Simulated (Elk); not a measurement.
# ZnAu (Pm-3m) in Elk: equation of state, part 2 of 2

Elk 11.2.3 (patched build). Earlier steps stand in the parts before.

## 8. Equation of state, PBE

This step only gathers the single runs of the series.

Results:

```
Equilibrium volume                      : 16.20 Å³/atom
Bulk modulus                            : 117 GPa
Pressure derivative of the bulk modulus : 5.2
```

Energy against volume, from the lowest point:
```tsv
volume (Å³/atom)	energy (meV/atom)
14.648	67.29
14.960	41.15
15.272	22.11
15.583	9.36
15.895	2.14
16.207	0.00
16.518	2.12
```

The run has no spin-orbit coupling, so splittings on Au are missing. PBE usually gives volumes a little too large and moduli too small.

Run time: the PBE single point behind this (2 atoms in its input) took 3.4 min of wall time on 4 threads of Arm Neoverse V1. The command was `OMP_NUM_THREADS=4 elk`. The host was shared with other jobs, which can slow a run.
